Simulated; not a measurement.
**GdZn: levels along high-symmetry lines**

```yaml
crystal:
  lattice:
    - [3.61800, 0.00000, 0.00000]
    - [0.00000, 3.61800, 0.00000]
    - [0.00000, 0.00000, 3.61800]
  atoms:
    - { symbol: Gd, position: [0.00000, 0.00000, 0.00000] }
    - { symbol: Zn, position: [0.50000, 0.50000, 0.50000] }
```

Atoms are numbered in the order listed.

The cell is COD entry 1522091, as deposited and not checked against the literature; nothing was relaxed.

Semilocal functionals without a Hubbard term describe localised f shells poorly; where the shell is localised, the real material differs.

The magnetic state is the one reached from the start moments; no search over orders was made, so it needn't be the ground state.

Spin–orbit coupling is left out, though it moves levels of the heavy atoms by tenths of an eV or more.

These are results of DFT, PBE, all-electron LAPW, scalar-relativistic, not measurements.

Numerical set-up: a Γ-centred 10×10×10 k mesh, Fermi–Dirac smearing of 0.05 eV, basis error target 0.5 meV/atom, spin-polarised from start moments Gd1 7 μB, ending with a cell moment of 7.52 μB.

Points in fractions of the reciprocal vectors of this cell: Γ (0, 0, 0), X (0, 0.5, 0), M (0.5, 0.5, 0), R (0.5, 0.5, 0.5). The path joins them by straight lines in the order Γ–X–M–Γ–R–X–R–M; legs that retrace an earlier one aren't tabulated. Energies are in eV from the Fermi level.

Question: Metal or insulator at this level of theory?

Answer: No gap opens: metallic or semimetallic.

Question: Tabulate bands 20 to 27 of the spin-down channel, counted from the lowest band of the run, along the path.

Answer: 
```csv
k (1/Å),point,band 20,band 21,band 22,band 23,band 24,band 25,band 26,band 27
0.00,Γ,-6.84,-6.84,-6.64,0.59,0.59,0.59,0.59,0.59
0.12,,-6.84,-6.84,-6.56,0.56,0.57,0.59,0.59,0.59
0.25,,-6.84,-6.84,-6.33,0.43,0.53,0.60,0.60,0.60
0.37,,-6.85,-6.83,-5.95,0.02,0.52,0.60,0.60,0.60
0.50,,-6.85,-6.83,-5.44,-0.67,0.51,0.60,0.61,0.61
0.62,,-6.86,-6.83,-4.84,-1.50,0.50,0.60,0.62,0.62
0.74,,-6.83,-6.83,-4.16,-2.34,0.50,0.60,0.63,0.63
0.87,X,-6.83,-6.83,-3.67,-2.89,0.50,0.60,0.63,0.63
0.99,,-6.83,-6.82,-3.68,-2.79,0.48,0.60,0.62,0.63
1.12,,-6.84,-6.81,-3.71,-2.49,0.44,0.60,0.61,0.65
1.24,,-6.86,-6.79,-3.75,-2.04,0.36,0.59,0.60,0.62
1.36,,-6.88,-6.76,-3.79,-1.47,0.25,0.58,0.60,0.61
1.49,,-6.90,-6.73,-3.83,-0.84,0.14,0.58,0.58,0.61
1.61,,-6.91,-6.71,-3.85,-0.25,0.06,0.56,0.60,0.62
1.74,M,-6.92,-6.71,-3.85,0.03,0.03,0.56,0.62,0.62
1.91,,-6.91,-6.72,-3.85,-0.42,0.06,0.57,0.58,0.62
2.09,,-6.88,-6.76,-4.01,-0.89,0.16,0.56,0.59,0.61
2.26,,-6.85,-6.82,-4.57,-0.72,0.28,0.56,0.61,0.62
2.44,,-6.87,-6.84,-5.33,-0.10,0.40,0.56,0.60,0.63
2.61,,-6.85,-6.83,-6.02,0.38,0.50,0.56,0.60,0.61
2.79,,-6.84,-6.84,-6.48,0.54,0.56,0.57,0.59,0.59
2.96,Γ,-6.84,-6.84,-6.64,0.59,0.59,0.59,0.59,0.59
3.18,,-6.84,-6.84,-6.40,0.54,0.54,0.56,0.59,0.60
3.39,,-6.86,-6.86,-5.73,0.45,0.45,0.46,0.61,0.61
3.61,,-6.87,-6.87,-4.84,0.22,0.22,0.34,0.61,0.61
3.82,,-6.82,-6.82,-3.99,-0.29,-0.29,0.39,0.62,0.62
4.04,,-6.76,-6.76,-3.26,-0.94,-0.94,0.36,0.62,0.63
4.25,,-6.72,-6.72,-2.46,-1.43,-1.43,-0.20,0.63,0.63
4.47,R,-6.70,-6.70,-1.61,-1.61,-1.61,-1.14,0.63,0.63
4.64,,-6.72,-6.71,-2.29,-1.50,-1.48,-0.38,0.63,0.63
4.82,,-6.76,-6.73,-2.96,-1.19,-1.17,0.26,0.63,0.63
4.99,,-6.82,-6.75,-3.40,-1.06,-0.67,0.49,0.61,0.62
5.17,,-6.87,-6.78,-3.63,-1.46,-0.10,0.58,0.60,0.61
5.35,,-6.86,-6.80,-3.70,-2.14,0.32,0.60,0.61,0.63
5.52,,-6.84,-6.82,-3.69,-2.69,0.47,0.60,0.63,0.63
5.70,X,-6.83,-6.83,-3.67,-2.89,0.50,0.60,0.63,0.63
6.92,R,-6.70,-6.70,-1.61,-1.61,-1.61,-1.14,0.63,0.63
7.05,,-6.71,-6.70,-2.07,-1.54,-1.54,-0.65,0.63,0.63
7.17,,-6.75,-6.70,-2.62,-1.35,-1.35,-0.07,0.63,0.63
7.30,,-6.79,-6.70,-3.08,-1.04,-1.04,0.29,0.63,0.63
7.42,,-6.85,-6.70,-3.42,-0.67,-0.67,0.45,0.62,0.62
7.54,,-6.90,-6.71,-3.67,-0.31,-0.31,0.52,0.62,0.62
7.67,,-6.92,-6.71,-3.81,-0.05,-0.05,0.55,0.62,0.62
7.79,M,-6.92,-6.71,-3.85,0.03,0.03,0.56,0.62,0.62
```

Cost: the run behind this (2 atoms in its input) took 77 s of wall time on one thread of Arm Neoverse V1, with a peak memory of 0.56 GiB. The command was `dft run input.yaml --threads 1 --pin off --max-ram 3072MiB --backend cpu --events-out ev --progress --plain --runs-dir out`. The host was shared with other jobs. The program was a development build.
